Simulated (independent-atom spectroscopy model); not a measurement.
## RbCo₂Se₂: neutron scattering length density

Material: RbCo₂Se₂, density 5.603 g/cm³ (from a DFT-relaxed cell). Computed from tabulated neutron scattering lengths and cross sections; absorption goes as the wavelength, and magnetic scattering is left out.

Input settings:

```yaml
task: "neutron"
elements: ["Rb", "Co", "Se"]
counts: [1, 2, 2]
density: 5.603   # g/cm^3
wavelength: 1.798   # A
hydrogen: "none present"
```

Wavelength 1.798 Å.

| Item | Value |
| --- | --- |
| Scattering length density | 2.62 × 10⁻⁶ Å⁻² |
| Critical q | 0.0115 Å⁻¹ |
| Absorption coefficient | 0.917 cm⁻¹ |
| Incoherent coefficient | 0.100 cm⁻¹ |
| N × coherent cross section (no crystal structure) | 0.223 cm⁻¹ |
| 1/e length, absorption and incoherent | 9.83 mm |
| X-ray scattering length density at Cu Kα (rₑNΣf₁, Henke) | 40.1 × 10⁻⁶ Å⁻² |
